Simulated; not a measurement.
## AgI: equation of state with RPBE

The system is AgI.

```
I Ag
1.0
     0.00000    3.08450    3.08450
     3.08450    0.00000    3.08450
     3.08450    3.08450    0.00000
I Ag
1 1
Direct
  0.50000 0.50000 0.50000
  0.00000 0.00000 0.00000
```

Measurements of this composition are mostly on another form, of space group No. 229.

```yaml
Program: an electronic-structure code
Task: equation of state
Functional: RPBE
Potentials_or_basis: all-electron LAPW, relativistic spinors
Basis_error_allowed: 0.0005 eV/atom
k_mesh: 6 × 6 × 6
Occupations: gaussian, width 0.025 eV
Spin: non-collinear spin, ferromagnetic start, spin-orbit coupling
Starting_moments: "[[0.0, 0.0, 0.5], [0.0, 0.0, 0.0]] μB"
```

The equilibrium volume is 31.48 Å³/atom (rough: see the caveat). The bulk modulus is 25 GPa (rough).

Energy against volume, from the lowest point:
| volume (Å³/atom) | energy (meV/atom) |
| --- | --- |
| 27.586 | 49.18 |
| 28.173 | 33.73 |
| 28.759 | 21.67 |
| 29.346 | 12.59 |
| 29.933 | 6.15 |
| 30.520 | 2.05 |
| 31.107 | 0.00 |

All runs of the series together: 9.4 min on 1 thread of Intel(R) Xeon(R) 6975P-C (Granite Rapids) (shared host).

Caveat: the minimum lies near or beyond the end of the volumes run; the starting moments weren't kept.
